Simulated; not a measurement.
Input and command of a calculation (plane waves; scalar-relativistic PAW potentials unless the input names others):

```yaml
crystal:
  lattice:
    - [1.5085864884, 0.8709828152, 9.8681839237]
    - [-1.5085864884, 0.8709828152, 9.8681839237]
    - [0.0, -1.7419656304, 9.8681839237]
  atoms:
    - { symbol: Ti, position: [0.6256269037, 0.6256269037, 0.6256269037] }
    - { symbol: Ti, position: [0.3743730963, 0.3743730963, 0.3743730963] }
    - { symbol: Ti, position: [0.8747312347, 0.8747312347, 0.8747312347] }
    - { symbol: Ti, position: [0.1252687653, 0.1252687653, 0.1252687653] }
    - { symbol: C, position: [0.5, 0.5, 0.5] }
    - { symbol: "N", position: [0.748882133, 0.748882133, 0.748882133] }
    - { symbol: "N", position: [0.0, 0.0, 0.0] }
    - { symbol: "N", position: [0.251117867, 0.251117867, 0.251117867] }
basis:
  ecutwfc: 420
kpoints:
  mp_grid: { grid: [12, 12, 12] }
hamiltonian:
  xc: pbe
scf:
  occupations: { method: fermi_dirac, width: 0.3 }
  n_extra_bands: 0
  max_iter: 75
output:
  forces: true
  eigenvalues: true
  stress: true
```

```bash
dft run input.yaml --threads 1 --pin off --max-ram 2560MiB --backend cpu --events-out ev --progress --plain --runs-dir out
```

Problem. What will the program do with this input?

Solution. The program refuses it, because of too few bands (scf.n_extra_bands: not typed → 0). Also changed, but not at fault: scf.occupations: {"method": "gaussian", "width": 0.1} → {"method": "fermi_dirac", "width": 0.3}. With the sound run's settings it is accepted.

Abridged log:
```
Error: inconsistent input (scf.n_extra_bands, scf.occupations.method): n_bands = 34 leaves no empty band above the 34 bands per channel that the deck's 67 electrons occupy, and the occupations search for the Fermi level (a smearing at a finite width, or tetrahedra): a level found among occupied bands alone can fill a metal as an insulator; raise scf.n_extra_bands until at least 35 bands are solved (omitted, it auto-derives to 47) (see scf.n_extra_bands in the input reference)
```